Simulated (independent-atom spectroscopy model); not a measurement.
**NaBiF₆: ion backscattering**

Material: NaBiF₆, density 4.391 g/cm³ (from a cell in the Crystallography Open Database). Simulated ion backscattering from a thin film (Rutherford cross sections with L'Ecuyer screening, mean atomic weights, no energy loss or resonances); ideal resolution, and atoms about as light as the ion give no peak.

Conditions: 2 MeV ⁴He ions, scattering angle 120°.

```
energy (keV)  assignment  relative intensity  kinematic factor  cross section (b/sr)
        1052           F                 6.8            0.5258                 0.177
        1179          Na                 1.7            0.5896                 0.269
        1888          Bi               100.0            0.9442                  15.6
```

Question: How do the shares of the listed intensity compare with the atomic fractions?

Answer: Bi: 92.1 % of the intensity, 12.5 % of the atoms; F: 6.3 % of the intensity, 75.0 % of the atoms; Na: 1.6 % of the intensity, 12.5 % of the atoms. The Rutherford cross section grows roughly as Z².
